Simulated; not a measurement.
# Ionic part of the dielectric constant of BPO4, mode by mode

These are results of DFT PBEsol, scalar-relativistic, plane waves, PAW, not measurements. Settings: 420 eV plane-wave cutoff, Γ-centred 8×8×8 mesh, fixed occupations. No spin polarisation. Phonons by linear response, acoustic sum rule imposed.

Symmetry: I-4, No. 82, tetragonal system. Conventional cell: a = 4.379 Å, b = 4.379 Å, c = 6.667 Å, α = 90.00°, β = 90.00°, γ = 90.00°. B (site symmetry -4) is surrounded by 4 O at 1.47 Å. P (site symmetry -4) has 4 O at 1.54 Å as nearest neighbours. Around O (site symmetry 1) lie 1 B at 1.47 Å and 1 P at 1.54 Å.

The primitive cell has V = 63.91 Å³ and ε∞,zz = 2.661. Each polar mode adds Δε = (4.92064×10⁷/V)·S/ν² along z, with S its oscillator strength in e²/amu, ν in cm⁻¹ and V in Å³.

Problem. From these modes, find each Δε and ε0,zz.
```
ν (cm⁻¹) S_zz (e²/amu)
   512.1         0.3732
   575.0        0.05717
   906.3         0.5641
  1028.4          1.103
```

Solution.
```
ν (cm⁻¹)    Δε
   512.1  1.10
   575.0  0.13
   906.3  0.53
  1028.4  0.80
```

The sum is 2.561, so ε0,zz = 5.22; the run's tensor has 5.22.

Problem. Where do the longitudinal modes lie for a wave vector along z?

Solution. At 554, 597, 940, 1238 cm⁻¹. The Lyddane–Sachs–Teller product Π(ν_LO/ν_TO)² = 1.96 matches ε0/ε∞ = 1.96.

Cost: 1 run of about 7.4 core-minutes, on Arm Neoverse V2 (shared hosts).